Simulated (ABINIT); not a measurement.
Wanted: the native input for an ABINIT 10.8.3 (patched build) run.

```
Task                                            : equation of state
Functional                                      : PBE
Potentials or basis                             : JTH PAW PBE v2.0
Cutoff                                          : 544 eV
k mesh                                          : 10 × 10 × 5
Occupations                                     : fermi-dirac, width 0.05 eV
Spin                                            : no spin polarisation
Fine-grid cutoff                                : 1088.46 eV
Exchange and correlation inside the PAW spheres : full angular mesh (pawxcdev 0, this build's default; the released program takes 1)
```

Crystal: BP.

```
P B
1.0
     3.18832    0.00000    0.00000
    -1.59416    2.76116    0.00000
     0.00000    0.00000    5.29007
P B
2 2
Direct
  0.33333 0.66667 0.37459
  0.66667 0.33333 0.87459
  0.33333 0.66667 0.00041
  0.66667 0.33333 0.50041
```

Measurements of this composition are mostly on another form, of space group No. 216.

The input as run:

run.abi

```
# Datasets: one volume each
ndtset 7
getwfk -1
scalecart1 3*0.9795861087
scalecart2 3*0.9864848297
scalecart3 3*0.9932883884
scalecart4 3*1.0000000000
scalecart5 3*1.0066227096
scalecart6 3*1.0131594038
scalecart7 3*1.0196128224

# Pseudopotentials
pp_dirpath "./"
pseudos "P.GGA_PBE-JTH.xml, B.GGA_PBE-JTH.xml"

# Structure
acell 6.0250433511 6.0250433512 9.9967901508
rprim
     1.0000000000     0.0000000000     0.0000000000
    -0.5000000000     0.8660254038     0.0000000000
     0.0000000000     0.0000000000     1.0000000000
ntypat 2
znucl 15 5
natom 4
typat 1 1 2 2
xred
     0.3333333333     0.6666666667     0.3745926600
     0.6666666667     0.3333333333     0.8745926600
     0.3333333333     0.6666666667     0.0004073400
     0.6666666667     0.3333333333     0.5004073400

# Plane-wave basis
ecut 20.0
pawecutdg 40.0

# k points
kptopt 1
ngkpt 10 10 5
nshiftk 1
shiftk 0.0 0.0 0.0

# Exchange and correlation
ixc 11

# Bands and occupations
nband 12
occopt 3
tsmear 0.00183747

# SCF cycle
nstep 100
tolvrs 1.0e-9

# Output
iomode 3
prtwf 1
prtden 0
prteig 0
prtebands 0
enunit 2
```

Potentials or basis: JTH PAW PBE v2.0.

Launch:

```console
$ abinit run.abi > log 2>&1
```

Results of the run:

* Equilibrium volume: 11.77 Å³/atom
* Bulk modulus at fixed shape and positions: 163 GPa
* Pressure derivative of the bulk modulus: 3.8

Caveat: pressures at fixed basis lie under the slope of the energies; the cell was scaled at fixed shape and fractional positions, which overstates the stiffness of a crystal with free parameters, most of all of layers and chains.

Wall time 97 s on 1 thread of Arm Neoverse V2, on a shared host, peak memory 0.15 GiB.
